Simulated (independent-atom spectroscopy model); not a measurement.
## Electron backscattering and penetration of Cu₃SbSe₄

Material: Cu₃SbSe₄, density 5.772 g/cm³ (from a cell in the Crystallography Open Database). Monte Carlo simulation with 6000 electron tracks, free-atom Dirac elastic cross sections and the Joy-Luo stopping power; no straggling, secondaries or channelling.

Beam tilt 0° from the normal.

```
beam (keV)  backscatter coefficient  mean exit energy / beam energy  depth holding 99 % of tracks (nm)  median deposition depth (nm)  radius holding 90 % of exits (nm)
         2                     0.34                            0.69                                 49                            14                                 23
         5                     0.33                            0.70                                180                            55                                 94
        25                     0.33                            0.71                               2300                           720                               1300
```

Run: 1.1 s of CPU time on 1 thread of Intel(R) Xeon(R) Processor @ 2.60GHz (shared host), peak memory 0.87 GiB.
